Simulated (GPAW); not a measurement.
Runs of GPAW 26.7.0 on Ga. The structure is orthorhombic, space group Cmcm (No. 63). Conventional cell: a = 7.634 Å, b = 4.653 Å, c = 4.488 Å, α = 90.00°, β = 90.00°, γ = 90.00°. Ga (site symmetry m) has 7 Ga at 2.48 to 2.76 Å as nearest neighbours. This isn't the form of Ga at room conditions, which is orthorhombic.

| task | level | potentials or basis | cell | k mesh | optimizer | fmax | max steps | convergence | band path | gap on the mesh (eV) | pressure (GPa) | V0 of scaled cells (Å³/atom) | relaxed volume (Å³/atom) | B0 (GPa) | largest force (eV/Å) |
| --- | --- | --- | --- | --- | --- | --- | --- | --- | --- | --- | --- | --- | --- | --- | --- |
| single point | PBEsol | PAW data sets generated in the run's folder for this functional, pw | as given | 7 × 7 × 6 | - | - | - | - | - | none | 0.8 | - | - | - | 0.04 |
| relaxation of cell and atoms | PBEsol+D3(BJ)+ATM | PAW data sets generated in the run's folder for this functional, pw | relaxed | 6 × 6 × 5 | BFGS | 0.02 eV/Å | 60 | density=1e-05 forces=0.0001 | - | none | 0.0 | - | 19.24 | - | - |
| relaxation of cell and atoms | PBEsol | PAW data sets generated in the run's folder for this functional, pw | relaxed | 6 × 6 × 5 | BFGS | 0.02 eV/Å | 60 | density=1e-05 forces=0.0001 | - | none | 0.0 | - | 20.00 | - | 0.01 |
| relaxation of cell and atoms | PBEsol+D3(BJ) | PAW data sets generated in the run's folder for this functional, pw | relaxed | 6 × 6 × 5 | BFGS | 0.02 eV/Å | 60 | density=1e-05 forces=0.0001 | - | none | 0.0 | - | 19.17 | - | - |
| relaxation of cell and atoms | PBEsol+D3 | PAW data sets generated in the run's folder for this functional, pw | relaxed | 6 × 6 × 5 | BFGS | 0.02 eV/Å | 60 | density=1e-05 forces=0.0001 | - | none | 0.0 | - | 19.61 | - | 0.01 |
| band structure | LDA | the program's PAW data sets (release 1.2.1) made for this functional, pw | as given | 6 × 6 × 5 | - | - | - | - | GXSRAZGYX1A1TY,ZT | - | -1.6 | - | - | - | 0.01 |
| equation of state | LDA | the program's PAW data sets (release 1.2.1) made for this functional, pw | as given | 6 × 6 × 5 | - | - | - | - | - | - | - | (a) | - | 64 | - |
| relaxation of cell and atoms | PBEsol+D4 | PAW data sets generated in the run's folder for this functional, pw | relaxed | 6 × 6 × 5 | BFGS | 0.02 eV/Å | 60 | density=1e-05 forces=0.0001 | - | none | 0.0 | - | 19.26 | - | - |
| band structure | PBEsol | PAW data sets generated in the run's folder for this functional, pw | as given | 6 × 6 × 5 | - | - | - | - | GXSRAZGYX1A1TY,ZT | - | (b) | - | - | - | 0.04 |
| equation of state | PBEsol | PAW data sets generated in the run's folder for this functional, pw | as given | 7 × 7 × 6 | - | - | - | - | - | - | - | 20.19 | - | 58 | - |

Alike in all rows: no spin polarisation; cutoff (eV) 600; smearing fermi-dirac 0.05 eV.

Task: Estimate the missing entries.

Result: (a) 19.41; (b) 0.6.

Caveats: the real-space grid changes only in steps as the cell moves (some runs); pairwise dispersion overbinds metals, which lowers pressure and volume (some runs); the cell was scaled at fixed shape and fractional positions, which overstates the stiffness of a crystal with free parameters, most of all of layers and chains (some runs).

A k mesh can miss the band edges, and the runs leave out spin-orbit coupling on Ga.

A gap of «none» marks a metal or a gap under the smearing width.

Not every run made on this cell is shown here.

Run times: 10 timed runs behind this (inputs of 4 atoms) needed 36 s to 9.1 min of wall time each (median 4.3 min), on one thread of Arm Neoverse V1 or Intel Xeon 6975P-C (Granite Rapids). Of these: PBEsol single point, 36 s; PBEsol band structure, 42 s; LDA equation of state, 2.1 min; PBEsol+D3 cell relaxation, 5 min; PBEsol cell relaxation, 5.7 min; PBEsol+D4 cell relaxation, 9.1 min. The times give a sense of scale, and aren't a controlled comparison. The hosts were shared with other jobs.
